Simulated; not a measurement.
# LiBeSb: input, output and frames of a trajectory

Computed with DFT PBEsol, scalar-relativistic, plane waves, PAW. The runs took a 420 eV cutoff, a shifted (0.5, 0.5, 0.5 steps) 2×2×2 mesh and Fermi–Dirac smearing (0.1 eV). The mesh is coarse. No spin polarisation.

18 atoms, starting at 1.04 times the perfect crystal's volume (space group P6_3mc, the cell as given, not relaxed at this level); constant energy, velocities drawn at 1200 K, fixed cell; 40 steps of 1.5 fs. The run is short and not equilibrated.

The calculation finished and met its thresholds.

The run took 95 s on 4 threads of Arm Neoverse V1 (shared host), peak memory 0.8 GiB.

Command:
```bash
dft run input.yaml --threads 4 --pin off --max-ram 5120MiB --backend cpu --events-out ev --progress --plain --runs-dir out
```

Input:
```yaml
crystal:
  lattice:
    - [0.0, 0.0, 6.8276812223]
    - [1.0e-10, 7.2896205223, 0.0]
    - [-6.3129965563, -3.6448102611, 0.0]
  atoms:
    - { symbol: Li, position: [0.159, 0.3333333333, 0.6666666667] }
    - { symbol: Li, position: [0.159, 0.0, 0.0] }
    - { symbol: Li, position: [0.159, 0.6666666667, 0.3333333333] }
    - { symbol: Li, position: [0.659, 0.3333333333, 0.6666666667] }
    - { symbol: Li, position: [0.659, 0.0, 0.0] }
    - { symbol: Li, position: [0.659, 0.6666666667, 0.3333333333] }
    - { symbol: Be, position: [0.0, 0.6666666667, 0.6666666667] }
    - { symbol: Be, position: [0.0, 0.3333333333, 1.0] }
    - { symbol: Be, position: [0.0, 1.0, 0.3333333333] }
    - { symbol: Be, position: [0.5, 0.3333333333, 0.3333333333] }
    - { symbol: Be, position: [0.5, 1.0, 0.6666666667] }
    - { symbol: Be, position: [0.5, 0.6666666667, 1.0] }
    - { symbol: Sb, position: [0.391, 0.6666666667, 0.6666666667] }
    - { symbol: Sb, position: [0.391, 0.3333333333, 1.0] }
    - { symbol: Sb, position: [0.391, 1.0, 0.3333333333] }
    - { symbol: Sb, position: [0.891, 0.3333333333, 0.3333333333] }
    - { symbol: Sb, position: [0.891, 1.0, 0.6666666667] }
    - { symbol: Sb, position: [0.891, 0.6666666667, 1.0] }
basis:
  ecutwfc: 420
kpoints:
  mp_grid: { grid: [2, 2, 2], shift: [0.5, 0.5, 0.5] }
hamiltonian:
  xc: pbesol
scf:
  occupations: { method: fermi_dirac, width: 0.1034 }
  lower_state_search: "off"
  convergence: { dr2_threshold: 1.0e-07 }
output:
  forces: true
  stress: true
md:
  timestep: 1.5
  n_steps: 40
  ensemble: nve
  temperature: 1200.0
  initial_velocities: maxwell_boltzmann
  seed: 23542
```

Output (its end):
```
...
Harris-Foulkes:  -40211.690163 eV  (|F-HF|=5.02e-10)
Internal energy: -40211.688496 eV  (E = F + TS)
E sigma→0 (E₀):  -40211.689329 eV
Entropy (-TS):   -0.001666 eV (-0.093 meV/atom)
Fermi energy:    7.845103 eV
--- Per-component energies (eV) ---
  E_band       = -1581.856891
  E_kinetic    = 1494.252540
  E_local      = -11168.780592  (includes V_loc(G=0)·N_el)
  E_nonlocal   = 2021.045039
  E_hartree    = 4960.387351
  E_xc         = -1003.012674
  E_vxc        = -783.857092  (∫ρ·V_xc dr)
  E_paw        = -27470.769502  (= ΣΔE_a)
  E_vpaw       = -3065.290809  (= ΣTr[D̂ρ^β])
  E_aug_tail   = 0.000074  (compensation charges beyond the density's cutoff)
  E_ewald      = -9046.859063
  E_core_change = 2.048330  (= ΣΔE_core)
  E_smearing   = -0.001666  (= −TS)
  E_closure    = 0.000000  (closes the sum)
  Σ components = -40211.690163   (vs F -40211.690163, Δ=0.00e0)
--- Forces (eV/Å), atoms counted from 1 ---
  atom   1  Li    -0.35262407     0.16486459     0.22665094
  atom   2  Li    -0.23730393    -0.18798831     0.44555950
  atom   3  Li     0.17203669     0.08136933    -0.30703248
  atom   4  Li     0.11507588     0.02424619    -0.33211880
  atom   5  Li     0.00674134     0.00882445    -0.15153250
  atom   6  Li     0.18321949    -0.45348950    -0.01834150
  atom   7  Be     0.93983768    -0.01703135     0.14377367
  atom   8  Be    -0.90632118     0.57284078     0.13814897
  atom   9  Be     0.19437303    -0.36726985    -0.58991169
  atom  10  Be     0.32146788    -0.39692187    -0.53366798
  atom  11  Be    -0.97991902     0.34998285    -0.87392666
  atom  12  Be     0.10457619     0.88855881    -0.40663485
  atom  13  Sb     0.36306101    -0.22238844    -0.51579229
  atom  14  Sb     0.34928849    -0.19151645     0.08918960
  atom  15  Sb     0.22798345     0.15052313     1.69741058
  atom  16  Sb     0.50245912    -0.91950104     0.19223796
  atom  17  Sb    -0.73143188     0.23006812     0.66259670
  atom  18  Sb    -0.27250556     0.28482931     0.13337893
  max |Σ_I F_I| component: 1.46e-5 eV/Å
--- Stress (GPa, compression-positive) ---
       -1.531474       0.439346       0.040324
        0.439346      -1.451841      -0.069656
        0.040324      -0.069656      -1.891906
  P = ⅓ Tr σ = -1.6251 GPa (-16.251 kbar)
--- MD trajectory: 40 steps, t = 0.0 → 60.0 fs ---
  final state: T = 457.0 K   F+E_penalty+E_count = -40211.69016260 eV   E_kin = 1.004259 eV
  conserved energy: peak-to-peak 3.490e-3 eV (1.939e-4 eV/atom) over 60.0 fs
```

Frames along the run (Å, eV/Å; dE is the potential energy from the first frame):

```xyz
18
Lattice="0.000 0.000 6.828 0.000 7.290 0.000 -6.313 -3.645 0.000" Properties=species:S:1:pos:R:3:forces:R:3 pbc="T T T" time_fs=0.00 dE_eV=0.0000 T_K=1200
Li   -4.209    0.000    1.086   -0.009    0.005   -0.022
Li    0.000    0.000    1.086   -0.009    0.005   -0.022
Li   -2.104    3.645    1.086   -0.009    0.005   -0.022
Li   -4.209    0.000    4.499    0.009   -0.005   -0.022
Li    0.000    0.000    4.499    0.009   -0.005   -0.022
Li   -2.104    3.645    4.499    0.009   -0.005   -0.022
Be   -4.209    2.430    0.000    0.034   -0.019    0.174
Be   -6.313   -1.215    0.000    0.034   -0.019    0.174
Be   -2.104    6.075    0.000    0.034   -0.019    0.174
Be   -2.104    1.215    3.414   -0.034    0.019    0.174
Be   -4.209    4.860    3.414   -0.034    0.019    0.174
Be   -6.313    1.215    3.414   -0.034    0.019    0.174
Sb   -4.209    2.430    2.670   -0.001    0.001   -0.153
Sb   -6.313   -1.215    2.670   -0.001    0.001   -0.153
Sb   -2.104    6.075    2.670   -0.001    0.001   -0.153
Sb   -2.104    1.215    6.083    0.001   -0.001   -0.153
Sb   -4.209    4.860    6.083    0.001   -0.001   -0.153
Sb   -6.313    1.215    6.083    0.001   -0.001   -0.153
18
Lattice="0.000 0.000 6.828 0.000 7.290 0.000 -6.313 -3.645 0.000" Properties=species:S:1:pos:R:3:forces:R:3 pbc="T T T" time_fs=6.00 dE_eV=0.2530 T_K=1085
Li   -4.139    0.105    1.078   -0.076   -0.201   -0.087
Li   -0.102   -0.046    1.148    0.173    0.093   -0.240
Li   -2.105    3.547    1.163   -0.079    0.156   -0.020
Li   -4.192   -0.019    4.562   -0.027    0.029   -0.059
Li   -0.121    0.008    4.375    0.176   -0.020    0.254
Li   -2.068    3.768    4.512   -0.067   -0.112   -0.046
Be   -4.172    2.462    0.006   -0.293   -0.091    0.114
Be   -6.412   -1.180    0.052    0.674   -0.231    0.011
Be   -2.078    5.961   -0.030   -0.086    0.516    0.237
Be   -2.112    1.279    3.430   -0.148   -0.128    0.171
Be   -4.294    4.888    3.367    0.538   -0.232    0.393
Be   -6.319    1.274    3.354    0.018   -0.440    0.394
Sb   -4.236    2.426    2.687    0.142    0.248   -0.240
Sb   -6.308   -1.234    2.673   -0.246    0.487   -0.247
Sb   -2.093    6.073    2.646   -0.440    0.045   -0.104
Sb   -2.113    1.252    6.086    0.041   -0.342   -0.213
Sb   -4.174    4.849    6.080   -0.573    0.051   -0.118
Sb   -6.313    1.202    6.088    0.273    0.170   -0.201
18
Lattice="0.000 0.000 6.828 0.000 7.290 0.000 -6.313 -3.645 0.000" Properties=species:S:1:pos:R:3:forces:R:3 pbc="T T T" time_fs=10.50 dE_eV=0.6673 T_K=897
Li   -4.090    0.177    1.069   -0.109   -0.347   -0.112
Li   -0.172   -0.077    1.188    0.332    0.182   -0.410
Li   -2.107    3.478    1.220   -0.142    0.266   -0.005
Li   -4.180   -0.033    4.607   -0.044    0.045   -0.082
Li   -0.206    0.013    4.290    0.307   -0.036    0.450
Li   -2.043    3.856    4.519   -0.121   -0.200   -0.067
Be   -4.151    2.485    0.013   -0.487   -0.123    0.067
Be   -6.471   -1.158    0.092    0.990   -0.306   -0.115
Be   -2.060    5.887   -0.046   -0.178    0.787    0.312
Be   -2.121    1.324    3.446   -0.220   -0.181    0.162
Be   -4.345    4.903    3.342    0.947   -0.440    0.540
Be   -6.323    1.308    3.319    0.034   -0.715    0.515
Sb   -4.256    2.424    2.699    0.249    0.422   -0.285
Sb   -6.304   -1.248    2.675   -0.485    0.816   -0.311
Sb   -2.086    6.071    2.628   -0.801    0.012   -0.063
Sb   -2.119    1.279    6.088    0.089   -0.499   -0.284
Sb   -4.150    4.841    6.077   -0.862    0.067   -0.101
Sb   -6.312    1.193    6.091    0.501    0.251   -0.211
18
Lattice="0.000 0.000 6.828 0.000 7.290 0.000 -6.313 -3.645 0.000" Properties=species:S:1:pos:R:3:forces:R:3 pbc="T T T" time_fs=16.50 dE_eV=1.2504 T_K=632
Li   -4.028    0.258    1.053   -0.148   -0.510   -0.105
Li   -0.252   -0.111    1.222    0.560    0.324   -0.624
Li   -2.118    3.398    1.296   -0.201    0.379   -0.007
Li   -4.166   -0.049    4.664   -0.058    0.054   -0.115
Li   -0.306    0.018    4.196    0.491   -0.053    0.675
Li   -2.015    3.966    4.526   -0.183   -0.318   -0.096
Be   -4.140    2.510    0.025   -0.634   -0.151    0.014
Be   -6.515   -1.140    0.140    1.187   -0.335   -0.283
Be   -2.042    5.816   -0.058   -0.260    0.980    0.400
Be   -2.141    1.378    3.473   -0.262   -0.198    0.134
Be   -4.381    4.909    3.326    1.264   -0.607    0.664
Be   -6.327    1.328    3.289    0.030   -0.923    0.607
Sb   -4.282    2.422    2.714    0.357    0.577   -0.325
Sb   -6.301   -1.264    2.676   -0.698    1.094   -0.325
Sb   -2.078    6.069    2.604   -1.249   -0.124    0.018
Sb   -2.126    1.314    6.090    0.175   -0.599   -0.361
Sb   -4.119    4.830    6.073   -1.133    0.088   -0.078
Sb   -6.310    1.181    6.094    0.760    0.323   -0.193
18
Lattice="0.000 0.000 6.828 0.000 7.290 0.000 -6.313 -3.645 0.000" Properties=species:S:1:pos:R:3:forces:R:3 pbc="T T T" time_fs=22.50 dE_eV=1.5871 T_K=479
Li   -3.974    0.313    1.032   -0.191   -0.611   -0.051
Li   -0.303   -0.128    1.225    0.733    0.438   -0.752
Li   -2.137    3.337    1.371   -0.189    0.435   -0.076
Li   -4.154   -0.063    4.715   -0.065    0.053   -0.158
Li   -0.382    0.021    4.136    0.637   -0.063    0.815
Li   -1.996    4.059    4.528   -0.226   -0.422   -0.109
Be   -4.153    2.530    0.037   -0.631   -0.188   -0.016
Be   -6.515   -1.135    0.178    1.134   -0.322   -0.423
Be   -2.033    5.782   -0.053   -0.249    1.003    0.424
Be   -2.170    1.424    3.505   -0.204   -0.200    0.083
Be   -4.369    4.891    3.336    1.143   -0.518    0.650
Be   -6.330    1.314    3.283    0.023   -0.917    0.614
Sb   -4.307    2.421    2.729    0.383    0.596   -0.354
Sb   -6.299   -1.276    2.677   -0.609    1.100   -0.199
Sb   -2.074    6.067    2.580   -1.517   -0.301    0.125
Sb   -2.134    1.347    6.091    0.277   -0.597   -0.377
Sb   -4.091    4.820    6.068   -1.321    0.121   -0.046
Sb   -6.305    1.170    6.097    0.871    0.392   -0.148
18
Lattice="0.000 0.000 6.828 0.000 7.290 0.000 -6.313 -3.645 0.000" Properties=species:S:1:pos:R:3:forces:R:3 pbc="T T T" time_fs=27.00 dE_eV=1.6162 T_K=466
Li   -3.940    0.335    1.014   -0.228   -0.633    0.012
Li   -0.318   -0.127    1.203    0.769    0.465   -0.740
Li   -2.158    3.306    1.425   -0.129    0.444   -0.168
Li   -4.148   -0.071    4.748   -0.067    0.049   -0.196
Li   -0.418    0.020    4.117    0.684   -0.073    0.833
Li   -1.989    4.115    4.527   -0.232   -0.481   -0.094
Be   -4.179    2.540    0.046   -0.531   -0.226   -0.019
Be   -6.486   -1.139    0.195    0.966   -0.294   -0.492
Be   -2.034    5.782   -0.040   -0.181    0.922    0.375
Be   -2.197    1.453    3.531   -0.096   -0.217    0.025
Be   -4.331    4.865    3.359    0.804   -0.300    0.551
Be   -6.332    1.280    3.293    0.038   -0.770    0.561
Sb   -4.325    2.422    2.739    0.331    0.510   -0.375
Sb   -6.299   -1.284    2.677   -0.378    0.952   -0.037
Sb   -2.073    6.064    2.562   -1.513   -0.392    0.219
Sb   -2.139    1.370    6.091    0.349   -0.555   -0.343
Sb   -4.073    4.813    6.065   -1.413    0.151   -0.003
Sb   -6.300    1.163    6.098    0.827    0.448   -0.107
18
Lattice="0.000 0.000 6.828 0.000 7.290 0.000 -6.313 -3.645 0.000" Properties=species:S:1:pos:R:3:forces:R:3 pbc="T T T" time_fs=33.00 dE_eV=1.4719 T_K=531
Li   -3.904    0.337    0.992   -0.278   -0.584    0.107
Li   -0.305   -0.106    1.142    0.671    0.409   -0.569
Li   -2.192    3.283    1.489   -0.011    0.431   -0.305
Li   -4.143   -0.080    4.783   -0.061    0.042   -0.256
Li   -0.436    0.017    4.128    0.642   -0.093    0.733
Li   -1.990    4.169    4.521   -0.189   -0.532   -0.038
Be   -4.230    2.545    0.058   -0.286   -0.271    0.004
Be   -6.415   -1.155    0.203    0.654   -0.231   -0.517
Be   -2.040    5.812   -0.010   -0.065    0.700    0.201
Be   -2.236    1.485    3.567    0.101   -0.268   -0.086
Be   -4.256    4.822    3.409    0.230    0.050    0.334
Be   -6.333    1.210    3.326    0.099   -0.412    0.422
Sb   -4.349    2.424    2.752    0.181    0.293   -0.402
Sb   -6.300   -1.292    2.677   -0.043    0.664    0.173
Sb   -2.076    6.060    2.539   -1.231   -0.403    0.389
Sb   -2.145    1.401    6.090    0.422   -0.495   -0.242
Sb   -4.052    4.803    6.061   -1.458    0.192    0.106
Sb   -6.292    1.154    6.100    0.622    0.508   -0.053
18
Lattice="0.000 0.000 6.828 0.000 7.290 0.000 -6.313 -3.645 0.000" Properties=species:S:1:pos:R:3:forces:R:3 pbc="T T T" time_fs=37.50 dE_eV=1.3561 T_K=584
Li   -3.887    0.319    0.978   -0.313   -0.495    0.169
Li   -0.273   -0.076    1.077    0.526    0.324   -0.372
Li   -2.217    3.280    1.528    0.077    0.408   -0.386
Li   -4.141   -0.086    4.801   -0.048    0.038   -0.301
Li   -0.429    0.011    4.160    0.551   -0.110    0.589
Li   -1.996    4.193    4.514   -0.107   -0.551    0.021
Be   -4.276    2.543    0.067   -0.035   -0.277    0.033
Be   -6.346   -1.172    0.195    0.399   -0.155   -0.477
Be   -2.046    5.852    0.018    0.006    0.470   -0.003
Be   -2.263    1.503    3.592    0.246   -0.317   -0.193
Be   -4.192    4.789    3.455   -0.186    0.267    0.118
Be   -6.331    1.147    3.361    0.166   -0.064    0.284
Sb   -4.366    2.426    2.761    0.050    0.105   -0.419
Sb   -6.300   -1.297    2.678    0.139    0.432    0.268
Sb   -2.081    6.057    2.522   -0.897   -0.339    0.584
Sb   -2.148    1.422    6.088    0.455   -0.476   -0.136
Sb   -4.039    4.796    6.057   -1.433    0.220    0.239
Sb   -6.284    1.148    6.102    0.404    0.521   -0.019
18
Lattice="0.000 0.000 6.828 0.000 7.290 0.000 -6.313 -3.645 0.000" Properties=species:S:1:pos:R:3:forces:R:3 pbc="T T T" time_fs=43.50 dE_eV=1.3273 T_K=597
Li   -3.877    0.275    0.967   -0.354   -0.321    0.224
Li   -0.208   -0.023    0.976    0.303    0.199   -0.097
Li   -2.248    3.294    1.562    0.164    0.358   -0.439
Li   -4.140   -0.091    4.812   -0.018    0.035   -0.350
Li   -0.395   -0.001    4.228    0.393   -0.117    0.357
Li   -2.009    4.199    4.508    0.056   -0.559    0.092
Be   -4.337    2.530    0.079    0.350   -0.236    0.078
Be   -6.240   -1.201    0.169    0.057   -0.004   -0.351
Be   -2.054    5.921    0.055    0.071    0.137   -0.320
Be   -2.291    1.515    3.618    0.387   -0.376   -0.354
Be   -4.114    4.755    3.519   -0.653    0.436   -0.234
Be   -6.323    1.061    3.418    0.249    0.412    0.087
Sb   -4.389    2.430    2.772   -0.068   -0.101   -0.430
Sb   -6.301   -1.302    2.679    0.272    0.135    0.287
Sb   -2.089    6.051    2.502   -0.448   -0.209    0.942
Sb   -2.152    1.450    6.086    0.470   -0.512    0.022
Sb   -4.026    4.788    6.054   -1.332    0.245    0.469
Sb   -6.273    1.142    6.104    0.101    0.478    0.018
18
Lattice="0.000 0.000 6.828 0.000 7.290 0.000 -6.313 -3.645 0.000" Properties=species:S:1:pos:R:3:forces:R:3 pbc="T T T" time_fs=49.50 dE_eV=1.4487 T_K=542
Li   -3.885    0.214    0.967   -0.384   -0.118    0.244
Li   -0.128    0.040    0.869    0.082    0.074    0.138
Li   -2.270    3.326    1.575    0.201    0.279   -0.427
Li   -4.140   -0.095    4.805    0.025    0.033   -0.376
Li   -0.342   -0.019    4.314    0.234   -0.094    0.135
Li   -2.020    4.178    4.505    0.211   -0.549    0.115
Be   -4.385    2.509    0.095    0.716   -0.156    0.120
Be   -6.132   -1.229    0.130   -0.295    0.203   -0.171
Be   -2.059    5.996    0.079    0.124   -0.145   -0.581
Be   -2.304    1.513    3.630    0.436   -0.409   -0.493
Be   -4.061    4.738    3.574   -0.972    0.478   -0.601
Be   -6.305    0.991    3.477    0.281    0.779   -0.099
Sb   -4.412    2.433    2.782   -0.047   -0.216   -0.439
Sb   -6.301   -1.306    2.681    0.328   -0.102    0.219
Sb   -2.099    6.044    2.484   -0.102   -0.075    1.331
Sb   -2.154    1.476    6.084    0.471   -0.616    0.157
Sb   -4.016    4.780    6.052   -1.167    0.250    0.678
Sb   -6.262    1.137    6.106   -0.142    0.384    0.050
18
Lattice="0.000 0.000 6.828 0.000 7.290 0.000 -6.313 -3.645 0.000" Properties=species:S:1:pos:R:3:forces:R:3 pbc="T T T" time_fs=54.00 dE_eV=1.5633 T_K=490
Li   -3.903    0.164    0.975   -0.391    0.025    0.242
Li   -0.064    0.090    0.793   -0.070   -0.028    0.283
Li   -2.280    3.359    1.570    0.198    0.201   -0.386
Li   -4.139   -0.097    4.788    0.064    0.031   -0.372
Li   -0.294   -0.036    4.384    0.128   -0.057   -0.006
Li   -2.021    4.144    4.507    0.256   -0.525    0.084
Be   -4.404    2.488    0.110    0.902   -0.092    0.142
Be   -6.058   -1.245    0.096   -0.566    0.378   -0.028
Be   -2.061    6.049    0.083    0.164   -0.284   -0.665
Be   -2.303    1.501    3.627    0.414   -0.415   -0.550
Be   -4.046    4.737    3.601   -1.069    0.449   -0.804
Be   -6.285    0.958    3.520    0.249    0.918   -0.235
Sb   -4.429    2.434    2.788    0.075   -0.245   -0.457
Sb   -6.300   -1.310    2.683    0.346   -0.200    0.155
Sb   -2.106    6.039    2.473    0.075    0.020    1.558
Sb   -2.155    1.495    6.083    0.474   -0.730    0.210
Sb   -4.011    4.774    6.051   -0.999    0.240    0.749
Sb   -6.254    1.134    6.107   -0.250    0.315    0.079
18
Lattice="0.000 0.000 6.828 0.000 7.290 0.000 -6.313 -3.645 0.000" Properties=species:S:1:pos:R:3:forces:R:3 pbc="T T T" time_fs=60.00 dE_eV=1.6353 T_K=457
Li   -3.945    0.098    0.997   -0.353    0.165    0.227
Li    0.016    0.155    0.705   -0.237   -0.188    0.446
Li   -2.286    3.411    1.548    0.172    0.081   -0.307
Li   -4.135   -0.098    4.749    0.115    0.024   -0.332
Li   -0.225   -0.060    4.476    0.007    0.009   -0.152
Li   -2.012    4.076    4.513    0.183   -0.453   -0.018
Be   -4.399    2.459    0.134    0.940   -0.017    0.144
Be   -5.979   -1.254    0.050   -0.906    0.573    0.138
Be   -2.056    6.110    0.066    0.194   -0.367   -0.590
Be   -2.287    1.471    3.605    0.321   -0.397   -0.534
Be   -4.060    4.750    3.610   -0.980    0.350   -0.874
Be   -6.250    0.944    3.568    0.105    0.889   -0.407
Sb   -4.452    2.436    2.795    0.363   -0.222   -0.516
Sb   -6.298   -1.315    2.686    0.349   -0.192    0.089
Sb   -2.116    6.033    2.462    0.228    0.151    1.697
Sb   -2.155    1.518    6.082    0.502   -0.920    0.192
Sb   -4.006    4.768    6.052   -0.731    0.230    0.663
Sb   -6.243    1.131    6.110   -0.273    0.285    0.133
```